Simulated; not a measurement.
A relaxation computed with an electronic-structure code, from input to last step.

```yaml
crystal:
  lattice:
    - [4.8905717301, 0.0, 0.0265243847]
    - [0.0, 3.5069957189, 0.0]
    - [-1.0747972271, 0.0, 8.3131099614]
  atoms:
    - { symbol: Zr, position: [0.2838329188, 0.75, 0.6633145934] }
    - { symbol: Zr, position: [0.7161670812, 0.25, 0.3366854066] }
    - { symbol: S, position: [0.8756823374, 0.75, 0.146343688] }
    - { symbol: S, position: [0.1243176626, 0.25, 0.853656312] }
    - { symbol: S, position: [0.236917454, 0.25, 0.440738511] }
    - { symbol: S, position: [0.763082546, 0.75, 0.559261489] }
    - { symbol: S, position: [0.5426210741, 0.25, 0.8393052685] }
    - { symbol: S, position: [0.4573789259, 0.75, 0.1606947315] }
basis:
  ecutwfc: 420
kpoints:
  mp_grid: { grid: [6, 8, 4] }
hamiltonian:
  xc: pbe
  dispersion: d3bj
scf:
  occupations: { method: gaussian, width: 0.02 }
output:
  forces: true
  stress: true
  eigenvalues: true
relax:
  adjacent_minimum: "off"
  f_tol: 0.01
  max_steps: 30
  cell: { stress_tol: 0.1, fix: [volume] }
```

```bash
dft run input.yaml --threads 2 --pin off --max-ram 5120MiB --backend cpu --events-out ev --progress --plain --runs-dir out
```

Method: DFT PBE+D3(BJ), scalar-relativistic, plane waves, PAW.

The volume is held at 0.88 times that of the relaxed cell.

Of 6 frames 5 are shown, positions in Å and forces in eV/Å; the SCF threshold varies from step to step. Steps run on the plane waves of an earlier cell, with a Pulay correction in the pressure. The basis is chosen afresh for the last frame, the zero of the energies, and at times for earlier ones too; energy and pressure step there, also at an unchanged geometry. The mark taken_back stands on steps that the optimiser undid.

```xyz
8
Lattice="4.8906 0.0000 0.0265 0.0000 3.5070 0.0000 -1.0748 0.0000 8.3131" Properties=species:S:1:pos:R:3:forces:R:3 pbc="T T T" step=1 free_energy_over_end_meV_per_atom=3.23 pressure_GPa=10.13
Zr    0.6752    2.6302    5.5217   -0.0227    0.0000   -0.0279
Zr    3.1406    0.8767    2.8179    0.0227    0.0000    0.0279
S     4.1253    2.6302    1.2398    0.4204    0.0000   -0.2469
S    -0.3095    0.8767    7.0998   -0.4204    0.0000    0.2469
S     0.6850    0.8767    3.6702    0.0061    0.0000   -0.1890
S     3.1308    2.6302    4.6694   -0.0061    0.0000    0.1890
S     1.7516    0.8767    6.9916    0.4443    0.0000    0.2132
S     2.0641    2.6302    1.3480   -0.4443    0.0000   -0.2132
8
Lattice="4.9179 0.0000 0.0297 0.0000 3.5244 0.0000 -1.0749 0.0000 8.2254" Properties=species:S:1:pos:R:3:forces:R:3 pbc="T T T" step=2 free_energy_over_end_meV_per_atom=12.17 pressure_GPa=6.79 taken_back
Zr    0.6817    2.6433    5.5205    0.0055    0.0000   -0.1757
Zr    3.1613    0.8811    2.7346   -0.0055    0.0000    0.1757
S     4.1508    2.6433    1.1168   -0.0239    0.0000    0.4548
S    -0.3078    0.8811    7.1383    0.0239    0.0000   -0.4548
S     0.6917    0.8811    3.6237    0.0093    0.0000    0.0588
S     3.1513    2.6433    4.6314   -0.0093    0.0000   -0.0588
S     1.7704    0.8811    7.0241   -0.0307    0.0000   -0.6681
S     2.0726    2.6433    1.2310    0.0307    0.0000    0.6681
8
Lattice="4.9011 0.0000 0.0361 0.0000 3.5146 0.0000 -1.0606 0.0000 8.2752" Properties=species:S:1:pos:R:3:forces:R:3 pbc="T T T" step=3 free_energy_over_end_meV_per_atom=0.32 pressure_GPa=8.74
Zr    0.6837    2.6360    5.5126   -0.0035    0.0000   -0.0118
Zr    3.1568    0.8787    2.7987    0.0035    0.0000    0.0118
S     4.1437    2.6360    1.2067    0.1477    0.0000   -0.0307
S    -0.3032    0.8787    7.1046   -0.1477    0.0000    0.0307
S     0.6946    0.8787    3.6448    0.0024    0.0000   -0.0254
S     3.1459    2.6360    4.6664   -0.0024    0.0000    0.0254
S     1.7719    0.8787    6.9884    0.1509    0.0000   -0.0182
S     2.0686    2.6360    1.3229   -0.1509    0.0000    0.0182
8
Lattice="4.8827 0.0000 0.0310 0.0000 3.5202 0.0000 -1.0654 0.0000 8.2944" Properties=species:S:1:pos:R:3:forces:R:3 pbc="T T T" step=4 free_energy_over_end_meV_per_atom=0.04 pressure_GPa=8.39
Zr    0.6755    2.6401    5.5290    0.0017    0.0000   -0.0145
Zr    3.1418    0.8800    2.7964   -0.0017    0.0000    0.0145
S     4.1325    2.6401    1.2039   -0.0293    0.0000   -0.0088
S    -0.3152    0.8800    7.1215    0.0293    0.0000    0.0088
S     0.6887    0.8800    3.6584   -0.0007    0.0000   -0.0058
S     3.1285    2.6401    4.6670    0.0007    0.0000    0.0058
S     1.7729    0.8800    6.9961   -0.0144    0.0000   -0.0001
S     2.0444    2.6401    1.3293    0.0144    0.0000    0.0001
8
Lattice="4.8905 0.0000 0.0250 0.0000 3.5185 0.0000 -1.0773 0.0000 8.2863" Properties=species:S:1:pos:R:3:forces:R:3 pbc="T T T" step=6 free_energy_over_end_meV_per_atom=0.00 pressure_GPa=8.41
Zr    0.6733    2.6389    5.5198   -0.0024    0.0000    0.0012
Zr    3.1399    0.8796    2.7915    0.0024    0.0000   -0.0012
S     4.1238    2.6389    1.1926    0.0029    0.0000    0.0017
S    -0.3106    0.8796    7.1187   -0.0029    0.0000   -0.0017
S     0.6837    0.8796    3.6498   -0.0002    0.0000    0.0015
S     3.1295    2.6389    4.6615    0.0002    0.0000   -0.0015
S     1.7751    0.8796    6.9832    0.0020    0.0000    0.0041
S     2.0382    2.6389    1.3281   -0.0020    0.0000   -0.0041
```

It took 58 s on 2 threads of Arm Neoverse V2 (shared host), peak memory 0.6 GiB.